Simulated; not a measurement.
**SnF4 (I4/mmm) from LDA to hybrids**

All numbers come from an electronic-structure code. Calculated for a static, non-magnetic cell.

The cell is a 5-atom cell of SnF4 started from a crystallographic database; cell and atoms were relaxed with r2SCAN+rVV10. The symmetry is I4/mmm (No. 139, tetragonal); a = 4.062 Å, c = 7.670 Å in the conventional setting, 12.66 Å³ an atom. Sn has 6 F at 1.89–2.03 Å; F has 1 Sn at 1.89 Å; F has 2 Sn at 2.03 Å.

Gaps on the r2SCAN+rVV10 cell, each the least over its mesh and the special points:
```json
{"level": "LDA", "k mesh": "8×8×8", "gap (eV)": "3.24", "kind": "indirect", "edges": "X → Γ", "least direct gap (eV)": "3.44"}
{"level": "PBE", "k mesh": "8×8×8", "gap (eV)": "3.47", "kind": "indirect", "edges": "X → Γ", "least direct gap (eV)": "3.67"}
{"level": "PBE+SOC", "k mesh": "8×8×8", "gap (eV)": "3.47", "kind": "indirect", "edges": "X → Γ", "least direct gap (eV)": "3.65"}
{"level": "r2SCAN", "k mesh": "8×8×8", "gap (eV)": "4.22", "kind": "indirect", "edges": "X → Γ", "least direct gap (eV)": "4.42"}
{"level": "HSE06", "k mesh": "6×6×6", "gap (eV)": "5.67", "kind": "indirect", "edges": "X → Γ", "least direct gap (eV)": "5.86"}
{"level": "DDH-PBE0", "k mesh": "6×6×6", "gap (eV)": "8.27", "kind": "indirect", "edges": "X → Γ", "least direct gap (eV)": "8.45"}
{"level": "PBE0", "k mesh": "6×6×6", "gap (eV)": "6.43", "kind": "indirect", "edges": "X → Γ", "least direct gap (eV)": "6.62"}
{"level": "Hartree-Fock", "k mesh": "6×6×6", "gap (eV)": "16.09", "kind": "indirect", "edges": "X → Γ", "least direct gap (eV)": "16.36"}
```
PBE: smearing of 0.02 eV; the others have fixed occupations.
Wave cutoffs: 420 eV, 500 eV (r2SCAN).

HSE06 gives an indirect gap of 5.67 eV, from X to Γ; the least direct gap is 5.86 eV at Γ. Spin-orbit coupling changes the PBE gap by 0.00 eV, to 3.47 eV.

r2SCAN covers 34 % of the step from PBE to HSE06. For gaps to 0.1 eV, spin-orbit coupling (up to 0.02 eV here) can be left out. All these functionals give a gap of the same kind, indirect.

r2SCAN (ground state on 8×8×8): The clamped-ion dielectric constant comes out as 2.37 along x and y, 2.39 along z. Born charges, averaged over directions: Sn +4.09, F -1.19 to -0.86 e. PBE (ground state on 8×8×8): The clamped-ion dielectric constant comes out as 2.51 in all directions. Born charges, averaged over directions: Sn +4.08, F -1.20 to -0.84 e.

Only the levels marked +SOC include spin-orbit coupling.

Cost: 12 timed runs behind this (inputs of 5 atoms) took 2.5 s to 2.6 min of wall time each (median 57 s), on 2 threads of AMD EPYC 7R13 (Zen 3), plus one NVIDIA H100 GPU for 5 of the runs. For example: LDA single point, 2.5 s on 2 threads; PBE band structure, 3.4 s on 2 threads; r2SCAN single point, 6.1 s on 2 threads; r2SCAN+rVV10 relaxation, 59 s on 2 threads; HSE06 single point, 80 s on one NVIDIA H100 GPU, with 2 threads; PBE0 single point, 2.1 min on one NVIDIA H100 GPU, with 2 threads. The times give a sense of scale, and aren't a controlled comparison. The hosts were shared with other jobs. The program was a development build.
